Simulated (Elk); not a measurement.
**Density of states of HfCo**

```xyz
2
Lattice="3.1640 0.0000 0.0000 0.0000 3.1640 0.0000 0.0000 0.0000 3.1640" Properties=species:S:1:pos:R:3 pbc="T T T"
Hf    1.5820    1.5820    1.5820
Co    0.0000    0.0000    0.0000
```

The conventional cell has a = 3.164 Å, b = 3.164 Å, c = 3.164 Å, α = 90.00°, β = 90.00°, γ = 90.00°. Around Hf (atom 1) lie 8 Co at 2.74 Å. Around Co (atom 2) lie 8 Hf at 2.74 Å.

The geometry is COD entry 1525530, unchecked; take it as a test cell.

Runs of this kind can end on a higher state of the open shell or of the magnetic order, so this needn't be the ground state of the method.

Spin–orbit coupling is left out, though it moves levels of the heavy atoms by tenths of an eV or more.

Theory: DFT, PBE, all-electron APW+lo, Dirac cores, scalar-relativistic bands (Elk 11.2.3 with local patches).

Numerical set-up: a Γ-centred 9×9×9 k mesh, Fermi–Dirac smearing of 0.0272 eV, R·Kmax = 8 on the mean sphere radius, lmax = 10, spin-polarised from start moments Co2 up, ending with a cell moment of 0.33 μB; no run of a second program bears this one out, and levels, gaps and moments can depend on Elk's basis and start.

States per eV and cell, averaged over 0.6 eV, from -12.5 to 6.4 eV, with energies (bin centres) from the Fermi level; empty bins are left out. The partial columns, the largest 5 alone, are parts inside the muffin-tin spheres by angular momentum, or the part between the spheres (interstitial), summed over atoms of an element and both spins.

```json
{"E (eV)": "-12.3", "spin-up": "4.10", "spin-down": "4.38", "Hf f": "8.45", "Co d": "0.00", "Hf d": "0.00", "interstitial": "0.02", "Co p": "0.00"}
{"E (eV)": "-11.7", "spin-up": "8.01", "spin-down": "7.73", "Hf f": "15.69", "Co d": "0.00", "Hf d": "0.00", "interstitial": "0.04", "Co p": "0.00"}
{"E (eV)": "-8.2", "spin-up": "0.01", "spin-down": "0.01", "Hf f": "0.00", "Co d": "0.00", "Hf d": "0.00", "interstitial": "0.01", "Co p": "0.00"}
{"E (eV)": "-7.6", "spin-up": "0.04", "spin-down": "0.05", "Hf f": "0.00", "Co d": "0.00", "Hf d": "0.00", "interstitial": "0.05", "Co p": "0.00"}
{"E (eV)": "-7.1", "spin-up": "0.08", "spin-down": "0.08", "Hf f": "0.00", "Co d": "0.00", "Hf d": "0.00", "interstitial": "0.09", "Co p": "0.00"}
{"E (eV)": "-6.5", "spin-up": "0.11", "spin-down": "0.11", "Hf f": "0.00", "Co d": "0.00", "Hf d": "0.00", "interstitial": "0.12", "Co p": "0.01"}
{"E (eV)": "-5.9", "spin-up": "0.15", "spin-down": "0.15", "Hf f": "0.00", "Co d": "0.01", "Hf d": "0.01", "interstitial": "0.16", "Co p": "0.01"}
{"E (eV)": "-5.3", "spin-up": "0.21", "spin-down": "0.21", "Hf f": "0.00", "Co d": "0.02", "Hf d": "0.02", "interstitial": "0.22", "Co p": "0.02"}
{"E (eV)": "-4.8", "spin-up": "0.45", "spin-down": "0.41", "Hf f": "0.00", "Co d": "0.08", "Hf d": "0.10", "interstitial": "0.41", "Co p": "0.03"}
{"E (eV)": "-4.2", "spin-up": "0.52", "spin-down": "0.49", "Hf f": "0.00", "Co d": "0.16", "Hf d": "0.18", "interstitial": "0.43", "Co p": "0.03"}
{"E (eV)": "-3.6", "spin-up": "1.13", "spin-down": "0.80", "Hf f": "0.00", "Co d": "0.64", "Hf d": "0.32", "interstitial": "0.67", "Co p": "0.05"}
{"E (eV)": "-3.0", "spin-up": "1.13", "spin-down": "1.15", "Hf f": "0.01", "Co d": "1.04", "Hf d": "0.35", "interstitial": "0.68", "Co p": "0.05"}
{"E (eV)": "-2.4", "spin-up": "2.00", "spin-down": "1.38", "Hf f": "0.01", "Co d": "2.04", "Hf d": "0.48", "interstitial": "0.71", "Co p": "0.07"}
{"E (eV)": "-1.9", "spin-up": "3.20", "spin-down": "2.77", "Hf f": "0.02", "Co d": "4.26", "Hf d": "0.51", "interstitial": "0.94", "Co p": "0.09"}
{"E (eV)": "-1.3", "spin-up": "1.28", "spin-down": "2.39", "Hf f": "0.02", "Co d": "2.68", "Hf d": "0.21", "interstitial": "0.57", "Co p": "0.08"}
{"E (eV)": "-0.7", "spin-up": "0.61", "spin-down": "0.38", "Hf f": "0.00", "Co d": "0.63", "Hf d": "0.08", "interstitial": "0.18", "Co p": "0.03"}
{"E (eV)": "-0.1", "spin-up": "1.05", "spin-down": "0.88", "Hf f": "0.00", "Co d": "1.11", "Hf d": "0.32", "interstitial": "0.33", "Co p": "0.06"}
{"E (eV)": "0.5", "spin-up": "1.23", "spin-down": "1.40", "Hf f": "0.01", "Co d": "1.15", "Hf d": "0.71", "interstitial": "0.53", "Co p": "0.10"}
{"E (eV)": "1.0", "spin-up": "0.78", "spin-down": "1.19", "Hf f": "0.00", "Co d": "0.71", "Hf d": "0.67", "interstitial": "0.44", "Co p": "0.08"}
{"E (eV)": "1.6", "spin-up": "0.90", "spin-down": "1.01", "Hf f": "0.01", "Co d": "0.36", "Hf d": "0.93", "interstitial": "0.47", "Co p": "0.09"}
{"E (eV)": "2.2", "spin-up": "0.60", "spin-down": "0.62", "Hf f": "0.01", "Co d": "0.18", "Hf d": "0.66", "interstitial": "0.28", "Co p": "0.05"}
{"E (eV)": "2.8", "spin-up": "0.70", "spin-down": "0.69", "Hf f": "0.01", "Co d": "0.18", "Hf d": "0.76", "interstitial": "0.31", "Co p": "0.07"}
{"E (eV)": "3.3", "spin-up": "0.55", "spin-down": "0.55", "Hf f": "0.01", "Co d": "0.19", "Hf d": "0.58", "interstitial": "0.23", "Co p": "0.04"}
{"E (eV)": "3.9", "spin-up": "0.85", "spin-down": "0.84", "Hf f": "0.01", "Co d": "0.31", "Hf d": "0.97", "interstitial": "0.30", "Co p": "0.03"}
{"E (eV)": "4.5", "spin-up": "0.95", "spin-down": "0.99", "Hf f": "0.01", "Co d": "0.30", "Hf d": "1.22", "interstitial": "0.32", "Co p": "0.02"}
{"E (eV)": "5.1", "spin-up": "0.32", "spin-down": "0.32", "Hf f": "0.01", "Co d": "0.09", "Hf d": "0.34", "interstitial": "0.13", "Co p": "0.01"}
{"E (eV)": "5.7", "spin-up": "0.15", "spin-down": "0.15", "Hf f": "0.01", "Co d": "0.04", "Hf d": "0.11", "interstitial": "0.09", "Co p": "0.01"}
{"E (eV)": "6.2", "spin-up": "0.19", "spin-down": "0.22", "Hf f": "0.01", "Co d": "0.01", "Hf d": "0.23", "interstitial": "0.10", "Co p": "0.02"}
```

Task: Which of the resolved shells contributes most within 0.3 eV of the Fermi level?

Result: Co d, with 55 % of all states there; Hf d follows with 19 %.

Task: Where is the centre of the filled Hf f states between -15 eV and the top of the filled states?

Result: -11.86 eV from the Fermi level.

Run time: the Elk run behind this (2 atoms in its input) took 2.2 min on one thread (processor not recorded).
